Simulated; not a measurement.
# NaTiO2: the effect of target pressure

Crystal: NaTiO2.

```xyz
4
Lattice="1.5066 0.8698 5.3990 -1.5066 0.8698 5.3990 0.0000 -1.7397 5.3990" Properties=species:S:1:pos:R:3 pbc="T T T"
Ti    0.0000    0.0000    8.0986
Na    0.0000    0.0000    0.0000
O     0.0000    0.0000    3.8257
O     0.0000    0.0000   12.3714
```

The cell comes from a database or a generator and needn't be the stable form of this composition.

Alike in all runs:

- Program: an electronic-structure code
- Task: relaxation of cell and atoms
- Functional: PBEsol
- Potentials or basis: built-in PAW
- Cutoff: 420 eV (not typed: the program's choice for these potentials)
- k mesh: 10 × 10 × 10
- Occupations: fermi-dirac, width 0.05 eV
- Spin: no spin polarisation

Each run relaxes the cell or the atoms first.

```csv
target pressure,relaxed volume (Å³/atom)
0 GPa,?
2 GPa,10.19
5 GPa,9.99
10 GPa,9.69
20 GPa,9.22
30 GPa,8.84
```

Question: What does the run with target pressure 0 GPa give?

Answer: Relaxed volume 10.34 Å³/atom.

Worked out: In Murnaghan's law V^(-B') rises as a straight line in P. The other rows fit best with B' = 4.2, V0 = 10.34 Å³/atom and B0 = 136 GPa, which gives 10.34 Å³/atom at 0 GPa, against the run's 10.34.

Caveats: the plane-wave basis is chosen anew once the cell has moved, so the energies of steps on either side of that aren't comparable; an odd number of electrons without spin polarisation forces a metal; a magnetic or distorted state may lie lower; the PAW data sets come from PBE, with cores solved anew for the run's functional, which leaves a small shift of forces and pressure; the volume moved by over 15 % (some runs).

Time and hardware: 6 timed runs behind this (PBEsol cell relaxation; inputs of 4 atoms) took 7.5 to 11 s of wall time each (median 8.5 s), on 2 threads of AMD EPYC 9R45 (Zen 5). Launch command: `dft run input.yaml --threads 2 --pin off --max-ram 5632MiB --backend cpu --events-out ev --progress --plain --runs-dir out`. The hosts were shared with other jobs. The program was a development build.
